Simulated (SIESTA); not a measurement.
The system is Ge.

```
CELL_PARAMETERS angstrom
0.00000 2.82891 2.82891
2.82891 0.00000 2.82891
2.82891 2.82891 0.00000
ATOMIC_POSITIONS crystal
Ge 0.75000 0.75000 0.75000
Ge 0.50000 0.50000 0.50000
```

| Item | Value |
| --- | --- |
| Program | SIESTA 5.4.2 |
| Task | relaxation of cell and atoms |
| Functional | PBE |
| Potentials or basis | PseudoDojo 0.4 standard (PBE files) |
| Basis | SZ (energy shift 0.002 Ry) |
| Grid cutoff | 800 Ry |
| Energy shift | 0.002 Ry |
| k mesh | 8 × 8 × 8 |
| Occupations | fermi-dirac, width 0.05 eV |
| Spin | no spin polarisation |

At the start: pressure 9.7 GPa; volume 22.64 Å³/atom.

How do energy, volume and symmetry change on relaxing?

Over 5 steps the energy falls by 91.5 meV/atom and the volume is 26.12 Å³/atom (+15.4 %); space group Fd-3m (No. 227, to 0.05 Å).

The path:
```csv
step,energy change (eV),largest force (eV/Å),pressure (GPa),volume (Å³)
1,0.0000,0.0000,9.68,45.28
2,-0.0179,0.0001,9.04,45.58
3,-0.1756,0.0001,1.69,50.64
4,-0.1830,0.0001,0.10,52.13
5,-0.1830,0.0000,0.02,52.24
```

Final structure:
```xyz
2
Lattice="0.0002 2.9671 2.9671 2.9671 0.0002 2.9671 2.9671 2.9671 0.0002" Properties=species:S:1:pos:R:3 pbc="T T T"
Ge    4.4508    4.4508    4.4508
Ge    2.9672    2.9672    2.9672
```

Caveat: the basis has no polarisation orbitals; the volume moved by over 15 %; the volume moved by +15 % from the deposited cell, more than functionals usually miss; the basis of atomic orbitals isn't converged, which shifts pressures, moduli and gaps.

The PBE cell relaxation behind this (2 atoms in its input) took 3.4 min of wall time on one thread of Intel Xeon at 2.5 GHz (Skylake/Cascade Lake). Launch command: `siesta < Ge.fdf > Ge.out 2>&1`. The host was shared with other jobs, which can slow a run.
